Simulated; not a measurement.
Runs of the program on TiCo. The structure is cubic, space group Pm-3m (No. 221). Conventional cell: a = 2.986 Å, b = 2.986 Å, c = 2.986 Å, α = 90.00°, β = 90.00°, γ = 90.00°. Co (site symmetry m-3m) has 8 Ti at 2.59 Å as nearest neighbours. Ti (site symmetry m-3m) has 8 Co at 2.59 Å as nearest neighbours. The cell comes from a database or a generator and needn't be the stable form of this composition.

| task | level | cell | k mesh | cutoff (eV) | gap on the mesh (eV) | pressure (GPa) | moment (μB) | relaxed volume (Å³/atom) |
| --- | --- | --- | --- | --- | --- | --- | --- | --- |
| relaxation of cell and atoms | RPBE+D3(BJ) | relaxed | 9 × 9 × 9 | - | - | 0.0 | 0.54 | 11.03 |
| relaxation of cell and atoms | LDA | relaxed | 9 × 9 × 9 | - | - | 0.0 | (c) | 12.23 |
| band structure | PBEsol | as given | 9 × 9 × 9 | 279 | - | -8.1 | 0.73 | - |
| relaxation of cell and atoms | BLYP+D3(BJ) | relaxed | 9 × 9 × 9 | - | - | 0.0 | 0.65 | (a) |
| phonons | PBEsol | as given | 7 × 7 × 7 | 297 | none | - | 0.82 | - |
| elastic constants | PBEsol | as given | 7 × 7 × 7 | 297 | none | -7.6 | 0.82 | - |
| band structure | revPBE | as given | 9 × 9 × 9 | 280 | - | 2.8 | (b) | - |

Alike in all rows: potentials or basis all-electron LAPW, scalar-relativistic; spin collinear, ferromagnetic start; smearing fermi-dirac 0.05 eV; basis error allowed 0.001 eV/atom.

Task: Fill in the values left out.

Result: (a) 12.43; (b) 0.84; (c) 0.42.

Caveats: the k mesh is thin for a metal, which can move the energy by tens of meV per atom (some runs); a metal's response needs a denser mesh (some runs); the volume moved by over 15 % (some runs); the cell is more than 3 GPa from zero pressure, which shifts response properties (some runs); elastic constants of metals need much finer meshes, so these are rough (some runs).

A gap of «none» marks a metal or a gap under the smearing width.

The runs don't all hold the same shells in valence.

Runs at the PBE level aren't shown here.

Wall time of the runs: revPBE band structure (2 atoms), 12 s; PBEsol band structure (2 atoms), 13 s; LDA cell relaxation (2 atoms), 32 s; BLYP+D3(BJ) cell relaxation (2 atoms), 41 s; PBEsol phonon run, 42 s; RPBE+D3(BJ) cell relaxation (2 atoms), 43 s; PBEsol elastic-constant run (2 atoms), 73 s. They ran on 2 threads of Arm Neoverse V2. Launch command: `dft run input.yaml --threads 2 --pin off --max-ram 6144MiB --backend cpu --events-out ev --progress --plain --runs-dir out`. The times give a sense of scale, and aren't a controlled comparison. The hosts were shared, so the times are rough. The program was a development build.
